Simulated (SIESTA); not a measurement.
LaP:

```
CELL_PARAMETERS angstrom
0.00000 3.01250 3.01250
3.01250 0.00000 3.01250
3.01250 3.01250 0.00000
ATOMIC_POSITIONS crystal
La 0.00000 0.00000 0.00000
P 0.50000 0.50000 0.50000
```

* Program: SIESTA 5.4.2
* Task: single point
* Functional: PBEsol
* Potentials or basis: PseudoDojo 0.4 standard (PBEsol files)
* Basis: DZP (energy shift 0.003 Ry; two zetas on semicore shells)
* Grid cutoff: 800 Ry
* Energy shift: 0.003 Ry
* k mesh: 8 × 8 × 8
* Occupations: fermi-dirac, width 0.05 eV
* Spin: no spin polarisation

On this cell: pressure -0.5 GPa; largest force zero by symmetry; band gap on the k mesh none (metal or under the smearing width).

The same run follows on a disturbed copy (atoms moved at random, drawn with an rms of 0.05 Å):

```
CELL_PARAMETERS angstrom
0.00000 3.01250 3.01250
3.01250 0.00000 3.01250
3.01250 3.01250 0.00000
ATOMIC_POSITIONS crystal
La 0.01133 0.99369 0.99740
P 0.48701 0.49990 0.50433
```

What does the disturbed cell give?

The energy (extrapolated to zero smearing) moves by +6.9 meV/atom; pressure -0.3 GPa; largest force 0.321 eV/Å; band gap on the k mesh none (metal or under the smearing width).

Forces on the atoms (eV/Å):
```
La   0.149 -0.197 -0.205
P   -0.148  0.197  0.206
```

Stress tensor (GPa, compression positive):
```
-0.41  0.07  0.08
 0.07 -0.30 -0.10
 0.08 -0.10 -0.27
```

Caveats: the basis of atomic orbitals isn't converged, which shifts pressures, moduli and gaps.

Cost: two timed runs behind this (PBEsol single point; inputs of 2 atoms) needed 57 s of wall time each, on one thread of Arm Neoverse V1. Launch command of the longer: `siesta < LaP.fdf > LaP.out 2>&1`. The hosts were shared with other jobs.
